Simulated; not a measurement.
# ZrSi: phonons across the zone

All numbers below come from DFT PBE, scalar-relativistic, plane waves, PAW. Plane waves to 420 eV; Γ-centred k mesh 14×14×12; Fermi-Dirac smearing of 0.15 eV. No spin polarisation. Phonons by linear response, acoustic sum rule imposed.

The cell, relaxed at this level:
```yaml
crystal:
  lattice:
    - [1.88824, -4.97862, 0.00000]
    - [1.88824, 4.97862, 0.00000]
    - [0.00000, 0.00000, 3.77135]
  atoms:
    - { symbol: Zr, position: [0.85519, 0.14481, 0.25000] }
    - { symbol: Zr, position: [0.14481, 0.85519, 0.75000] }
    - { symbol: Si, position: [0.57865, 0.42135, 0.25000] }
    - { symbol: Si, position: [0.42135, 0.57865, 0.75000] }
```

It was relaxed at this level from a cell as deposited in COD. In a metal, frequencies and elastic constants depend on the k mesh and the smearing, soft modes and shear constants most. Some empty bands missed the eigensolver's threshold. The q mesh is coarse, so values between its points are rough.

Force constants from linear response on a 2×2×2 q mesh.

Path: Γ–Y–C0 | SIGMA0–Γ–Z–A0 | E0–T–Y | Γ–S–R–Z–T. Only the points of the 2×2×2 mesh were computed; the rest is interpolation, which is rough on so few points. On the mesh no mode is imaginary. Distance along the path (Å⁻¹), then the branches (cm⁻¹, negative for imaginary):
```
0.000  0 0 0 156 157 188 299 303 310 345 356 389
0.158  31 34 65 154 156 189 296 303 309 343 358 390
0.316  60 65 122 147 150 192 289 302 308 338 361 394
0.473  86 90 136 142 164 193 282 302 307 333 363 397
0.631  100 102 127 137 183 192 278 302 307 331 363 398
0.809  108 111 133 142 184 191 276 300 308 330 363 398
0.987  129 133 147 154 186 189 273 293 311 330 362 395
1.165  152 156 160 164 185 188 271 283 315 329 361 391
1.343  152 167 173 176 184 188 273 274 320 328 360 388
1.462  140 168 177 181 182 186 273 275 322 329 359 386
1.700  108 143 154 178 179 189 281 282 321 334 358 386
1.938  68 93 104 168 168 189 291 294 316 340 357 387
2.176  23 32 36 158 159 188 298 302 311 345 357 389
2.399  21 28 38 158 159 188 298 303 309 344 358 390
2.607  63 83 106 170 171 186 293 297 304 337 366 397
2.815  102 131 154 183 186 186 286 287 296 323 379 404
3.024  134 156 169 188 195 197 281 281 295 306 394 403
3.247  148 148 180 180 196 196 280 280 302 302 399 399
3.485  156 156 169 169 184 184 281 281 318 318 398 398
3.723  154 154 168 168 172 172 283 283 334 334 397 397
3.960  148 148 166 166 179 179 283 283 340 340 396 396
4.079  150 150 165 165 182 182 283 283 338 338 396 396
4.257  158 158 168 168 185 185 282 282 329 329 396 396
4.436  170 170 173 173 186 186 281 281 316 316 397 397
4.614  174 174 183 183 188 188 281 281 302 302 398 398
4.792  175 175 185 185 192 192 281 281 296 296 398 398
5.000  166 169 174 183 185 193 280 286 292 308 386 404
5.208  138 150 155 168 186 187 279 294 298 320 374 403
5.416  113 118 136 146 183 190 278 300 304 328 366 400
5.625  100 102 127 137 183 192 278 302 307 331 363 398
5.736  24 29 35 157 158 188 298 303 311 345 357 389
5.958  70 85 100 165 165 189 291 296 314 340 358 388
6.181  110 132 152 172 174 190 281 285 319 334 359 387
6.403  138 163 170 180 183 190 274 274 321 330 360 386
6.618  143 168 169 180 186 189 272 275 322 330 360 387
6.827  145 169 170 172 175 186 269 288 328 333 364 394
7.035  145 158 165 175 176 179 270 294 334 337 376 400
7.243  148 154 158 165 181 182 277 287 339 340 391 400
7.458  151 151 162 162 181 181 282 282 339 339 396 396
7.681  159 159 164 164 179 179 282 282 330 330 397 397
7.903  156 156 172 172 187 187 281 281 314 314 398 398
8.126  148 148 180 180 197 197 280 280 302 302 399 399
8.316  148 148 182 182 198 198 280 280 300 300 400 400
8.474  155 155 182 182 198 198 280 280 298 298 399 399
8.631  166 166 184 184 196 196 280 280 297 297 398 398
8.789  174 174 185 185 193 193 281 281 296 296 398 398
```

The PBE phonon run behind this took 25 min on one thread of AMD EPYC 9R45 (Zen 5), with a peak memory of 2.1 GiB. Launch command: `dft run input.yaml --threads 1 --pin off --max-ram 2560MiB --backend cpu --events-out ev --progress --plain --runs-dir out`. The host was shared, so the time is rough. The program was a development build.
